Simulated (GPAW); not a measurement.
# AlAs (F-43m) in GPAW: notebook

One crystal, AlAs, is run at these levels: OLYP, PBEsol; tasks: equation of state, G0W0 quasiparticle levels, optical spectrum by the Bethe-Salpeter equation.

All numbers are computed with GPAW 26.7.0; they aren't measurements. Logs are shortened: lines on timing, memory, paths and dates and some standing lists are left out, and cuts for length are marked. The log counts tension as positive stress, the text compression.

### Step 1. The structure

Symmetry: F-43m, No. 216, cubic system. Conventional cell: a = 5.661 Å, b = 5.661 Å, c = 5.661 Å, α = 90.00°, β = 90.00°, γ = 90.00°. As (site symmetry -43m) is surrounded by 4 Al at 2.45 Å. Around Al (site symmetry -43m) lie 4 As at 2.45 Å.

### Step 2. Equation of state, OLYP

run.py

```python
from ase import Atoms
from ase.eos import EquationOfState
from ase.io import Trajectory
from ase.units import GPa
from gpaw import GPAW, PW, setup_paths

setup_paths.insert(0, '.')

atoms = Atoms(['As', 'Al'],
              cell=[[0.0, 2.8304, 2.8304],
                    [2.8304, 0.0, 2.8304],
                    [2.8304, 2.8304, 0.0]],
              scaled_positions=[[0.75, 0.75, 0.75],
                                [0.0, 0.0, 0.0]],
              pbc=True)

traj = Trajectory('eos.traj', 'w')
volumes, energies = [], []
for x in [0.94, 0.96, 0.98, 1.0, 1.02, 1.04, 1.06]:
    a = atoms.copy()
    a.set_cell(atoms.cell * x**(1 / 3), scale_atoms=True)
    calc = GPAW(mode=PW(600),
                xc='GGA_X_OPTX+GGA_C_LYP',
                kpts={'size': (8, 8, 8), 'gamma': True},
                occupations={'name': 'fermi-dirac', 'width': 0.05},
                nbands=11,
                convergence={'density': 1e-05, 'energy': 1e-05},
                eigensolver='davidson',
                maxiter=150,
                txt=f'eos-{x:.2f}.txt')
    a.calc = calc
    energies.append(a.get_potential_energy(force_consistent=True))
    volumes.append(a.get_volume())
    p = -a.get_stress()[:3].mean() / GPa
    calc.write(f'eos-{x:.2f}.gpw')
    traj.write(a)
    print(f'{x:.2f} {volumes[-1]:10.4f} A^3 {energies[-1]:14.6f} eV {p:9.3f} GPa', flush=True)

v0, e0, B = EquationOfState(volumes, energies, eos='birchmurnaghan').fit()
print(f'V0 = {v0:.4f} A^3, E0 = {e0:.6f} eV, B0 = {B / GPa:.2f} GPa')
```

Potentials or basis: PAW data sets generated in the run's folder for this functional, pw.

Command:

```bash
> gpaw-setup -f GGA_X_OPTX+GGA_C_LYP Al As
> OMP_NUM_THREADS=1 python run.py
```

The log of the run:

```text
__  _  _
 | _ |_)|_||  |
 |__||  | ||/\| - 26.7.0

Input parameters:
  mode=PW(ecut=600.0),
  convergence={'density': 1e-05, 'energy': 1e-05},
  eigensolver=Davidson(niter=2),
  kpts=MonkhorstPack(size=(8, 8, 8), gamma=True),
  maxiter=150,
  nbands=11,
  occupations=Occupations(name='fermi-dirac', width=0.05),
  xc=XC(name='GGA_X_OPTX+GGA_C_LYP')

Diagonalizing LCAO Hamiltonian
Converting LCAO to pw mode

                    As

       Al

Atoms  # Å, Bohr magnetons
|   | symbol |        x |        y |        z |    initial magnetic moments |
|---|--------|----------|----------|----------|-----------------------------|
| 0 |     As | 4.188220 | 4.188220 | 4.188220 | ( 0.0000,  0.0000,  0.0000) |
| 1 |     Al | 0.000000 | 0.000000 | 0.000000 | ( 0.0000,  0.0000,  0.0000) |

Unit cell  # Å
| periodic |        x |        y |        z |  lengths |    angles |
|----------|----------|----------|----------|----------|-----------|
|      yes | 0.000000 | 2.792147 | 2.792147 | 3.948692 | 60.000000 |
|      yes | 2.792147 | 0.000000 | 2.792147 | 3.948692 | 60.000000 |
|      yes | 2.792147 | 2.792147 | 0.000000 | 3.948692 | 60.000000 |

Number of symmetries: 24
Symmetry operations  # r_c * U_cc + t_c -> r_c
|    | kind |            matrix            |
|----|------|------------------------------|
|  0 |  E   |  1, 0, 0,  0, 1, 0,  0, 0, 1 |
|  1 |  σ   |  1, 0, 0,  0, 0, 1,  0, 1, 0 |
|  2 |  σ   |  1, 0,-1,  0, 1,-1,  0, 0,-1 |
|  3 |  C3  |  1, 0,-1,  0, 0,-1,  0, 1,-1 |
|  4 |  C3  |  1,-1, 0,  0,-1, 1,  0,-1, 0 |
|  5 |  σ   |  1,-1, 0,  0,-1, 0,  0,-1, 1 |
|  6 |  σ   |  0, 1, 0,  1, 0, 0,  0, 0, 1 |
|  7 |  C3  |  0, 1, 0,  0, 0, 1,  1, 0, 0 |
|  8 |  C2  |  0, 1,-1,  1, 0,-1,  0, 0,-1 |
|  9 |  S4  |  0, 1,-1,  0, 0,-1,  1, 0,-1 |
| 10 |  C3  |  0, 0, 1,  1, 0, 0,  0, 1, 0 |
| 11 |  σ   |  0, 0, 1,  0, 1, 0,  1, 0, 0 |
| 12 |  S4  |  0, 0,-1,  1, 0,-1,  0, 1,-1 |
| 13 |  C3  |  0, 0,-1,  0, 1,-1,  1, 0,-1 |
| 14 |  S4  |  0,-1, 1,  1,-1, 0,  0,-1, 0 |
| 15 |  C2  |  0,-1, 1,  0,-1, 0,  1,-1, 0 |
| 16 |  C3  |  0,-1, 0,  1,-1, 0,  0,-1, 1 |
| 17 |  S4  |  0,-1, 0,  0,-1, 1,  1,-1, 0 |
| 18 |  S4  | -1, 1, 0, -1, 0, 1, -1, 0, 0 |
| 19 |  C3  | -1, 1, 0, -1, 0, 0, -1, 0, 1 |
| 20 |  C3  | -1, 0, 1, -1, 1, 0, -1, 0, 0 |
| 21 |  S4  | -1, 0, 1, -1, 0, 0, -1, 1, 0 |
| 22 |  σ   | -1, 0, 0, -1, 1, 0, -1, 0, 1 |
| 23 |  C2  | -1, 0, 0, -1, 0, 1, -1, 1, 0 |

BZ-sampling:
  Number of BZ points: 512
  Number of IBZ points: 29

  Monkhorst-Pack size: [8, 8, 8]
  Monkhorst-Pack shift: [0.0625, 0.0625, 0.0625]

K-points  # in reciprocal-cell coordinates
|     |                                coordinates |     weight |
|-----|--------------------------------------------|------------|
|   0 | (  0.00000000,   0.00000000,   0.00000000) | 0.00195312 |
|   1 | (  0.12500000,   0.12500000,   0.00000000) | 0.01171875 |
|   2 | (  0.12500000,   0.12500000,   0.12500000) | 0.01562500 |
|   3 | (  0.25000000,   0.12500000,   0.12500000) | 0.02343750 |
|   4 | (  0.25000000,   0.25000000,   0.00000000) | 0.01171875 |
|   5 | (  0.25000000,   0.25000000,   0.12500000) | 0.04687500 |
|   6 | (  0.25000000,   0.25000000,   0.25000000) | 0.01562500 |
|   7 | (  0.37500000,   0.25000000,  -0.37500000) | 0.04687500 |
|   8 | (  0.37500000,   0.25000000,   0.12500000) | 0.04687500 |
|   9 | (  0.37500000,   0.25000000,   0.25000000) | 0.04687500 |
| ... |                                            |            |
|  28 | (  0.50000000,   0.50000000,   0.50000000) | 0.00781250 |

Plane wave coefficients: 1475
Cutoff: 600.0 eV

Spin-components: 1 (collinear spins)
Bands:           11
Projectors:      10
Spin-degeneracy: 2
Datatype:        complex128

Parallelization:
  kpt:    1
  domain: 1
  band:   1

Density:
  Valence electrons: 8.0
  Components: 1
  Grid points: [24 24 24]
  Charge: 0.0  # |e|

Potential:
  Grid points: [24 24 24]

species:
  As:
    name:    Arsenic
    Z:       33.0
    valence: 5
    core:    28
    charge:  0.0  # [|e|]
    compensation charges:
      type: gauss
      rc: 0.33  # [Å]
      lmax: 2
    cutoffs:
      filter: 1.87  # [Å]
      core: 2.96  # [Å]
    projectors
    | kind |    occ | energy [eV] | rcut [Å] |
    |------|--------|-------------|----------|
    |   4s |  2.000 |     -14.308 |    1.058 |
    |   4p |  3.000 |      -5.028 |    1.058 |
    |    s |        |      12.904 |    1.058 |
    |    p |        |      22.184 |    1.058 |
    |    d |        |       0.000 |    1.058 |

    Using partial waves for As as LCAO basis

  Al:
    name:    Aluminium
    Z:       13.0
    valence: 3
    core:    10
    charge:  0.0  # [|e|]
    compensation charges:
      type: gauss
      rc: 0.34  # [Å]
      lmax: 2
    cutoffs:
      filter: 1.91  # [Å]
      core: 2.36  # [Å]
    projectors
    | kind |    occ | energy [eV] | rcut [Å] |
    |------|--------|-------------|----------|
    |   3s |  2.000 |      -7.575 |    1.085 |
    |   3p |  1.000 |      -2.568 |    1.085 |
    |    s |        |      19.636 |    1.085 |
    |    p |        |      24.644 |    1.085 |
    |    d |        |       0.000 |    1.085 |

    Using partial waves for Al as LCAO basis

Reference energy: -68136.249868  # eV

eigensolver:
  Davidson
  Converge bands: occupied
  niter=2

density mixing:
  MSR1-Mixer
  Pratt-step length: 0.05
  Maximum mixing coefficient: 0.75
  Old densities: 10
  SVD Regularization: 0.005
  Good broyden scale: 1.0
  Trust region scale: 1.0
  Backstep threshold: 4.0
  History deletion threshold: 6.0
  Fourier metric: weight=20.0, sigma=0.015

occupation numbers:
  Fermi-Dirac:
    width: 0.0500  # eV

poisson solver:
  ecut: 4800.0  # eV

xc functional:
  name: GGA_X_OPTX+GGA_C_LYP with 2 nearest neighbor stencil

convergence criteria:
- Maximum integral of absolute [dens]ity change: 1e-05 electrons / valence electron
- Maximum [total energy] change in last 3 cyles: 1e-05 eV / valence electron
- Maximum integral of absolute [eigenst]ate change: 4e-08 eV^2 / valence electron
maximum number of iterations: 150

SCF iterations
|iter     | |      energy | eigst |  dens |
|---------|-|-------------|-------|-------|
|iter:   1| |   -8.253091 | -0.44 |       |
|iter:   2| |   -8.239846 | -2.43 | -0.83 |
|iter:   3| |   -8.211458 | -1.91 | -0.86 |
|iter:   4| |   -8.219535 | -2.95 | -1.54 |
|iter:   5| |   -8.220644 | -3.89 | -2.09 |
|iter:   6| |   -8.220752 | -4.97 | -2.77 |
|iter:   7| |   -8.220769 | -5.93 | -3.35 |
|iter:   8| |   -8.220771c| -6.74 | -3.94 |
|iter:   9| |   -8.220771c| -7.83c| -4.62 |
|iter:  10| |   -8.220771c| -8.51c| -5.02c|

Converged in 10 steps
Energy contributions relative to reference atoms: (reference = -68136.249868)

Energy contributions:
  Kinetic:          24.048494
  Coulomb:         -20.727316
  Zero:             -0.038306
  External:          0.000000
  Xc:              -11.503643
  Entropy:          -0.000000
  Spinorbit:         0.000000
  ----------------------------
  Free energy:      -8.220771
  Extrapolated:     -8.220771

dipole moment: (-6.171360, -6.171360, -6.171360)  # |e|*Ang

Fermi level: 5.681
Eigenvalues  # (at kpt = [0.000, 0.000, 0.000])
| band index |      eig [eV] | occ [0-2] |
|------------|---------------|-----------|
|          0 |        -7.156 |     2.000 |
|          1 |         4.859 |     2.000 |
|          2 |         4.859 |     2.000 |
|          3 |         4.859 |     2.000 |
|          4 |         7.545 |     0.000 |
|          5 |         9.285 |     0.000 |
|          6 |         9.285 |     0.000 |
|          7 |         9.285 |     0.000 |
|          8 |        13.977 |     0.000 |
|          9 |        13.977 |     0.000 |
|         10 |        14.629 |     0.000 |

Gap: 1.638 eV
Transition (v -> c):
  (s=0, k=0, n=3, [0.00, 0.00, 0.00]) -> (s=0, k=24, n=4, [0.50, 0.50, 0.00])
Direct/indirect transitions are different
Direct gap: 2.686 eV
Transition at: (s=0, k=0, n=3, [0.00, 0.00, 0.00])

Stress tensor  # eV/Ang^3
|         x |         y |         z |
|-----------|-----------|-----------|
| -0.044491 |  0.000000 |  0.000000 |
|  0.000000 | -0.044491 |  0.000000 |
|  0.000000 |  0.000000 | -0.044491 |

# Writing to eos-0.96.gpw (mode='')
```

Wall time 71 s (1 thread of Arm Neoverse V1, shared host); peak memory 0.21 GiB.

Results:

```
Equilibrium volume                      : 23.85 Å³/atom
Bulk modulus                            : 64 GPa
Pressure derivative of the bulk modulus : 4.3
```

Energy against volume, from the lowest point:
| volume (Å³/atom) | energy (meV/atom) |
| --- | --- |
| 21.314 | 65.58 |
| 21.768 | 42.54 |
| 22.221 | 25.01 |
| 22.675 | 12.44 |
| 23.128 | 4.37 |
| 23.582 | 0.35 |
| 24.035 | 0.00 |

(Part 1 of 2 ends here.)
